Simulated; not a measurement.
Settings and field gradients in H4NF

Cell: an entry of the Crystallography Open Database (COD), ions relaxed with PBE at fixed cell.

Space group P6_3mc (No. 186); a = 4.4360, c = 7.1580 Å, γ = 120.00°.

| site | Wyckoff | site symmetry | x | y | z |
| --- | --- | --- | --- | --- | --- |
| H1 | 2b | 3m. | 0.3333 | 0.6667 | 0.2273 |
| H3 | 6c | .m. | 0.4623 | 0.5377 | 0.4231 |
| N | 2b | 3m. | 0.3333 | 0.6667 | 0.3743 |
| F | 2b | 3m. | 0.3333 | 0.6667 | 0.9976 |

One atom of each set is listed.

Reference run. Method: Kohn–Sham DFT, PBE, plane waves and PAW, scalar-relativistic, 420 eV cutoff, Γ-centred 5×5×3 k-points, Fermi–Dirac smearing 0.02 eV.

It gives V_zz (10²¹ V/m²) H3 2.31 (η 0.00), among others. Each of these runs changes the input as listed (caps on SCF iterations aside):

A. basis.ecutwfc: not typed → 700 eV
B. hamiltonian.pseudopotentials: {kind: paw} → {kind: paw, source: jth}; total_charge: not typed → 1

(1) How does each run end, and how far do the gradients move?

## Answers

(1) 

```csv
run,H3 V_zz (η),"largest change of a gradient tensor, all atoms",note
A,2.27 (0.00),0.04,converged
B,2.50 (0.00),0.19,converged; another set of PAW files; cutoff taken 1500 eV; cell charge +1 on a uniform background; no gap left; odd number of electrons without spin polarisation
```

Run B moves them most, on H1 (V_zz from 2.26 to 2.46).

Run B changes hamiltonian.pseudopotentials, total_charge together, so the table can't tell their shares apart.

On the reference run: The lattice is static: at room temperature ammonium may turn and average the couplings of its hydrogen.

Time and hardware: 3 timed runs behind this (inputs of 12 atoms) needed 6.7 to 25 s of wall time each, on one thread of Intel Xeon Platinum 8488C (Sapphire Rapids). Launch command: `dft run input.yaml --threads 1 --pin off --max-ram 2560MiB --backend cpu --events-out ev --progress --plain --runs-dir out`. The hosts were shared, and the program was a development build.
